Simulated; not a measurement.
## A series in volume scale on YSe

All results are calculated. Periodic Kohn-Sham DFT of a crystal at fixed atoms, scaled to volume_scale times the given cell; pressure positive in compression, energy less spherical unpolarised free atoms, largest_vzz the field gradient of largest size among the nuclei.

The cell before it is scaled or strained (space group Fm-3m, No. 225):
```
cell vectors (Å)
   0.0000     2.8784     2.8784
   2.8784     0.0000     2.8784
   2.8784     2.8784     0.0000
atoms (fractions of the cell vectors)
Y   0.50000  0.50000  0.50000
Se  0.00000  0.00000  0.00000
```

Settings of every row: method all-electron LAPW; functional PBE; relativity scalar; k mesh 11x11x11; filling fermi-dirac; smearing width 0.03 eV; basis error target 0.5 meV/atom; nucleus gaussian.

Atom start moment: 0 on all atoms.

Limits: the cell comes from a prototype or a list of computed structures and needn't be the stable phase.

| row | volume scale | V (Å³/atom) | energy less free atoms (eV/atom) | pressure (GPa) |
| --- | --- | --- | --- | --- |
| 1 | 0.9405 | 22.429 | -5.789 | 6.235 |
| 2 | 0.98 | 23.371 | -5.8136 | 2.273 |
| 3 | 1 | 23.848 | ? | ? |
| 4 | 1.02 | 24.325 | -5.8172 | -0.968 |
| 5 | 1.06 | 25.279 | -5.8033 | -3.583 |

Question: what energy less free atoms and pressure should row 3 give?

Worked fit of energy less free atoms. Take u = (V_r/V)^(2/3) − 1 with V_r = 23.848 Å³ an atom, which is twice the finite (Eulerian) strain; such expansions in the strain, on which the Birch-Murnaghan equation of state is built, carry the rest volume and the bulk modulus. The shown rows have u = 0.04174, 0.01356, -0.01312, -0.0381. Least squares give energy less free atoms = −5.81782 + 0.1301 × u + 13.421 × u² eV/atom; a straight line predicts inner rows, each left out in turn, worse (root mean square 0.014 against 3.3e-05 eV/atom). All shown rows lie on it to the printed digit. Its lowest point lies at u = -0.0048, or V = 24.02 Å³ an atom, and the curvature there gives the bulk modulus at fixed shape and fractions, B = (4/9)(1 + u)² E″(u)/V = 78.8 GPa. The withheld row has u = 0, so the fit gives −5.81782 + 0.1301 × (0) + 13.421 × (0)² = -5.8178 eV/atom.

The calculation gave -5.8178 eV/atom. The fit meets it to the printed digit.

Worked fit of pressure. Take u = (V_r/V)^(2/3) − 1 with V_r = 23.848 Å³ an atom, which is twice the finite (Eulerian) strain; such expansions in the strain, on which the Birch-Murnaghan equation of state is built, carry the rest volume and the bulk modulus. The shown rows have u = 0.04174, 0.01356, -0.01312, -0.0381. Least squares give pressure = 0.5655 + 121.7 × u + 337.64 × u² GPa; a straight line predicts inner rows, each left out in turn, worse (root mean square 0.34 against 0.011 GPa). The rows lie off it by 0.001, -0.005, 0.005, -0.002 (root mean square 0.0037 GPa). The pressure vanishes at u = -0.0047, or V = 24.02 Å³ an atom, and there the bulk modulus at fixed shape and fractions is B = −V dP/dV = (2/3)(1 + u) dP/du = 78.6 GPa. The withheld row has u = 0, so the fit gives 0.5655 + 121.7 × (0) + 337.64 × (0)² = 0.566 GPa.

The calculation gave 0.566 GPa. The fit meets it to the printed digit.

Run times: 5 timed runs behind this (inputs of 2 atoms) needed 13 to 21 s of wall time each (median 16 s), on one thread (processor not recorded). The program was a development build.
